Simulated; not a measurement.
Input and command of a plane-wave DFT calculation:

```yaml
crystal:
  lattice:
    - [8.3760005274, 0.0, 0.0]
    - [-4.1880002637, 7.2538292388, 0.0]
    - [0.0, 0.0, 5.737]
  atoms:
    - { symbol: Hf, position: [0.3333333333, 0.6666666667, 0.0] }
    - { symbol: Hf, position: [0.6666666667, 0.3333333333, 0.5] }
    - { symbol: Hf, position: [0.6666666667, 0.3333333333, 0.0] }
    - { symbol: Hf, position: [0.3333333333, 0.6666666667, 0.5] }
    - { symbol: Hf, position: [0.24, 0.0, 0.25] }
    - { symbol: Hf, position: [0.24, 0.24, 0.75] }
    - { symbol: Hf, position: [0.0, 0.24, 0.25] }
    - { symbol: Hf, position: [0.76, 0.0, 0.75] }
    - { symbol: Hf, position: [0.76, 0.76, 0.25] }
    - { symbol: Hf, position: [0.0, 0.76, 0.75] }
    - { symbol: Sn, position: [0.615, 0.0, 0.25] }
    - { symbol: Sn, position: [0.615, 0.615, 0.75] }
    - { symbol: Sn, position: [0.0, 0.615, 0.25] }
    - { symbol: Sn, position: [0.385, 0.0, 0.75] }
    - { symbol: Sn, position: [0.385, 0.385, 0.25] }
    - { symbol: Sn, position: [0.0, 0.385, 0.75] }
basis:
  ecutwfc: 420
kpoints:
  mp_grid: { grid: [3, 3, 4] }
hamiltonian:
  xc: pbe
scf:
  occupations: { method: gaussian, width: 0.1 }
  lower_state_search: "off"
output:
  forces: true
  stress: true
  eigenvalues: true
```

```bash
dft run input.yaml --threads 1 --pin off --max-ram 2560MiB --backend cpu --events-out ev --progress --plain --runs-dir out
```

Processor: Arm Neoverse V1, 1 thread, on a host shared with other jobs.

**Question.** Estimate time, memory and problem size.

**Answer.** About 55 s on 1 thread of Arm Neoverse V1 (shared host), peak memory 0.95 GiB. It solves 207 bands at 9 k points (the mesh reduced by the symmetry that the task leaves, which can be less than the crystal's) with about 6739 plane waves, in 9 SCF iterations.
